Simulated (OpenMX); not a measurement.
Runs of OpenMX 3.8.5 on Mg2Ge. Symmetry: Fm-3m, No. 225, cubic system. The conventional cell has a = 6.378 Å, b = 6.378 Å, c = 6.378 Å, α = 90.00°, β = 90.00°, γ = 90.00°. Around Ge (site symmetry m-3m) lie 8 Mg at 2.76 Å. Around Mg (site symmetry -43m) lie 4 Ge at 2.76 Å. 

| level | gap on the mesh (eV) | pressure (GPa) |
| --- | --- | --- |
| PBE+D3(BJ) | 0.41 | -0.4 |
| PBE | 0.41 | 2.0 |
| PBE+D4 | 0.41 | 0.4 |
| PBE+D3 | 0.41 | (a) |

Alike in all rows: task single point; potentials or basis OpenMX 2013 PBE set, Ge7.0-s3p2d2, Mg7.0-s3p2d1, grid cutoff 500 Ry; no spin polarisation; cell as given; k mesh 5 × 5 × 5; smearing fermi-dirac 0.05 eV.

Problem. Estimate the missing entries.

Solution. (a) 0.0.

Caveats: an odd mesh through Γ misses points on the zone boundary, where band edges often lie; the basis of atomic orbitals isn't converged, which shifts pressures, moduli and gaps.

A k mesh can miss the band edges, and the runs leave out spin-orbit coupling on Ge.

Time and hardware: 4 timed runs behind this (inputs of 3 atoms) needed 62 to 63 s of wall time each, on one thread of Arm Neoverse V2. Of these: PBE single point, 62 s; PBE+D4 single point, 63 s. The times give a sense of scale, and aren't a controlled comparison. The hosts were shared with other jobs.
